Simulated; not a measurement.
The system is V.

```
CELL_PARAMETERS angstrom
-0.07565 2.04813 1.85486
1.90213 0.02634 1.75288
1.88239 1.92639 0.04608
ATOMIC_POSITIONS crystal
V 0.00000 0.00000 0.00000
```

This isn't the form of V at room conditions, which is bcc.

The cell isn't the ideal one: cell sheared at random, sigma 0.06, atoms nudged by 0.01 Å.

Base run:

```yaml
Program: an electronic-structure code
Functional: PBE
Potentials_or_basis: built-in PAW
Cutoff: "420 eV (not typed: the program's choice for these potentials)"
k_mesh: 10 × 10 × 10
Occupations: fermi-dirac, width 0.05 eV
Spin: collinear spin, ferromagnetic start
Starting_moments: "[2.5] μB"
Fixed_moment: 2.5 μB
```

Its results: pressure 30.4 GPa; site moments V +1.97 μB.

Problem. The run is repeated on the same cell with these changes: fixed moment from 2.5 μB to 3 μB; moments at the start from [2.5] to [3.0]. What comes out?

Solution. Pressure 42.6 GPa; site moments V +2.35 μB.

Caveats: the pressure on the cell as given is tens of GPa; the total moment is fixed, so each spin has its own Fermi level; the thresholds are loose for stress.

Cost: of two timed runs behind this (PBE single point), the shorter took 8.9 s of wall time and the longer 10 s, on 2 threads of Arm Neoverse V1. Launch command: `dft run input.yaml --threads 2 --pin off --max-ram 5632MiB --backend cpu --events-out ev --progress --plain --runs-dir out`. The hosts were shared, and the program was a development build.
